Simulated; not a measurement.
**Several inputs for K₂ZrO₃**

Cell: a structure deposited in the COD, taken as it stands.

```cif
data_K2ZrO3
_symmetry_space_group_name_H-M 'Pnma'
_symmetry_Int_Tables_number 62
_cell_length_a 5.9300
_cell_length_b 10.4800
_cell_length_c 7.0300
_cell_angle_alpha 90.000
_cell_angle_beta 90.000
_cell_angle_gamma 90.000
loop_
_atom_site_label
_atom_site_type_symbol
_atom_site_symmetry_multiplicity
_atom_site_Wyckoff_symbol
_atom_site_fract_x
_atom_site_fract_y
_atom_site_fract_z
K K 8 d 0.2640 0.5857 0.1143
Zr Zr 4 c 0.2730 0.2500 0.1598
O13 O 4 c 0.1750 0.7500 0.3900
O17 O 8 d 0.0150 0.1210 0.2340
```

One atom of each set is listed.

Reference run. Computed with an electronic-structure code: DFT, PBE, plane waves and PAW, scalar-relativistic, 420 eV cutoff, Γ-centred 4×3×4 k-points, Fermi–Dirac smearing 0.02 eV.

It gives V_zz (10²¹ V/m²) Zr 7.14 (η 0.93), O13 -1.83 (η 0.31), K 1.39 (η 0.33), among others. Each of these runs changes the input as listed (caps on SCF iterations aside):

A. kpoints.mp_grid.grid: [4, 3, 4] → [1, 1, 1]
B. accuracy: not typed → [1, 2]

**Question.** How does each run end, and how far do the gradients move?

**Answer.** 

```
run   Zr V_zz (η)  O13 V_zz (η)   K V_zz (η)  largest change of a gradient tensor, all atoms                                                                                                   note
  A  -9.28 (0.84)   1.99 (0.82)  1.48 (0.23)                                            3.11  converged; mesh coarser than the reference's; on Zr and O13 the largest value lies along another axis
  B             –             –            –                                               –                                                                        refused: expected string scalar
```

Run A moves a gradient tensor by up to 3.11, on Zr (V_zz from 7.14 to -9.28); against its own size the tensor moves most on O17 among sites above 0.3 (by 0.96, V_zz from 0.72 to -1.29). Run A holds the Γ point alone as its k-mesh, so its numbers aren't properties of the crystal. Run B holds a value of the wrong type.

On the reference run: The largest force is 0.3 eV/Å, so the atoms aren't at the calculated equilibrium and relaxing them would move these values. Without spin–orbit coupling (the program notes it for Zr) the gradients can shift by some per cent, and by up to a factor of two, as the program warns.
